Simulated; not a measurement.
## Is this Ti2Sn stable against decomposition?

Theory: DFT PBE, scalar-relativistic, plane waves, PAW. Settings: cutoff 420 eV, Γ-centred meshes spaced at most about 0.3 Å⁻¹, and about 0.25 Å⁻¹ or finer for metals (2π included), Gaussian smearing. No spin polarisation.

The zero of energy is the elements' standard structures at the same level; no fitted shifts are applied. The references include grey tin.

All energies are static (0 K, no zero-point motion). For metals, differences of a few meV/atom aren't resolved.

The competitors are the elements and 5 reference phases of this chemical system (from databases or known types: Ti2Sn, Ti2Sn3, Ti3Sn, Ti5Sn3, Ti6Sn5), relaxed at the same level; other known phases may be missing.

The candidate was reached from: Sc2In type (P6_3/mmc).

```
Ti Sn
1.0
     4.75323    0.00000    0.00000
    -2.37662    4.11642    0.00000
     0.00000    0.00000    5.64354
Ti Sn
4 2
Direct
  0.33333 0.66667 0.75000
  0.66667 0.33333 0.25000
  0.00000 0.00000 0.00000
  0.00000 0.00000 0.50000
  0.33333 0.66667 0.25000
  0.66667 0.33333 0.75000
```

Problem. Is it stable, and against what?

Solution. Too close to call. Its formation energy is -0.332 eV/atom. The lowest competing mixture at this composition is this:

```
 phase         space group             source  share of atoms  ΔE_f (eV/atom)
 Ti3Sn       Cmcm (No. 63)  Materials Project          0.3333          -0.300
Ti5Sn3  P6_3/mcm (No. 193)                COD          0.6667          -0.350
```

The mixture lies at -0.333 eV/atom, and the candidate lies level with it within the noise. The same end was reached from a cell as deposited in COD. It has the Ni2In type.
